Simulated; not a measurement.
# NaInSe2: a single-point run

Wanted: a converged single-point run for NaInSe2, and a check of what comes out. The structure is shown as the input types it.

Program: an electronic-structure code. Level of theory: density functional or hybrid calculation with the settings of its input, plane waves. These are calculated values, not measurements.

2 further runs of the same task are left out: 2 that didn't finish.

## (1) Starting point

Symmetry: R-3m, No. 166, trigonal system. The conventional cell has a = 3.998 Å, b = 3.998 Å, c = 20.875 Å, α = 90.00°, β = 90.00°, γ = 120.00°. Na (site symmetry -3m) has 6 Se at 3.01 Å as nearest neighbours. Around In (site symmetry -3m) lie 6 Se at 2.78 Å. Se (site symmetry 3m) is surrounded by 3 In at 2.78 Å and 3 Na at 3.01 Å.

Coordinates:

```
Na In Se
1.0
     1.99893    1.15408    6.95818
    -1.99893    1.15408    6.95818
     0.00000   -2.30816    6.95818
Na In Se
1 1 2
Direct
  0.50000 0.50000 0.50000
  0.00000 0.00000 0.00000
  0.25944 0.25944 0.25944
  0.74056 0.74056 0.74056
```

## (2) Running it

The input, input.yaml:

```yaml
crystal:
  lattice:
    - [1.9989264954, 1.1540807502, 6.9581758859]
    - [-1.9989264954, 1.1540807502, 6.9581758859]
    - [0.0, -2.3081615004, 6.9581758859]
  atoms:
    - { symbol: Na, position: [0.5, 0.5, 0.5] }
    - { symbol: In, position: [0.0, 0.0, 0.0] }
    - { symbol: Se, position: [0.2594415983, 0.2594415983, 0.2594415983] }
    - { symbol: Se, position: [0.7405584017, 0.7405584017, 0.7405584017] }
kpoints:
  mp_grid: { grid: [6, 6, 6] }
hamiltonian:
  xc: pbesol
scf:
  occupations: { method: cold, width: 1.5 }
  n_extra_bands: 5
output:
  forces: true
  stress: true
  eigenvalues: true
```

Command:

```bash
dft run input.yaml --threads 4 --pin off --max-ram 3686MiB --backend cpu --events-out ev --progress --plain --runs-dir out
```

What happens when this is run?

This run ends as converged. That alone doesn't make the input a sound one.

In the input, scf.occupations.width is 1.5. Occupations are smeared over electronvolts, wider than many features of the bands.

Run again and compare: set scf.occupations.width to 0.2.

Of two timed runs behind this (inputs of 4 atoms), the shorter took 1.6 s of wall time and the longer 1.8 s, on 4 threads of Arm Neoverse V1. The hosts were shared, and the program was a development build.
